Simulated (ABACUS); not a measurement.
The system is TaRu.

```
CELL_PARAMETERS angstrom
3.05300 0.00000 0.00000
0.00000 3.05300 0.00000
0.00000 0.00000 3.38900
ATOMIC_POSITIONS crystal
Ta 0.50000 0.50000 0.50000
Ru 0.00000 0.00000 0.00000
```

```yaml
Program: ABACUS 3.10.1
Task: single point
Functional: PBE
Potentials_or_basis: PseudoDojo NC SR 0.4.1 PBE standard
Cutoff: 1143 eV
Density_cutoff: 4572 eV
Basis: plane waves
k_mesh: 9 × 9 × 8
Occupations: fermi-dirac, width 0.05 eV
Spin: no spin polarisation
```

On this cell: pressure 3.4 GPa; largest force under 0.003 eV/Å; band gap on the k mesh none (metal or under the smearing width).

The same run follows on a disturbed copy (atoms moved at random, drawn with an rms of 0.05 Å):

```
Ta Ru
1.0
     3.05300    0.00000    0.00000
     0.00000    3.05300    0.00000
     0.00000    0.00000    3.38900
Ta Ru
1 1
Direct
  0.50184 0.50885 0.48468
  0.00102 0.99335 0.99641
```

What changes?

The energy (extrapolated to zero smearing) moves by +5.1 meV/atom; pressure 3.7 GPa; largest force 0.334 eV/Å; band gap on the k mesh none (metal or under the smearing width).

Forces in eV/Å, atoms in the order of the input:
```
Ta  -0.014 -0.257  0.212
Ru   0.014  0.257 -0.212
```

Stress tensor (GPa, compression positive):
```
 3.57  0.01  0.00
 0.01  3.40 -0.04
 0.00 -0.04  4.23
```

Time and hardware: of two timed runs behind this (PBE single point; inputs of 2 atoms), the shorter needed 19 s of wall time and the longer 56 s, on 4 MPI ranks of Intel Xeon Platinum 8488C (Sapphire Rapids). Launch command: `OMP_NUM_THREADS=1 mpirun -np 4 abacus > log`. The hosts were shared, so the times are rough.
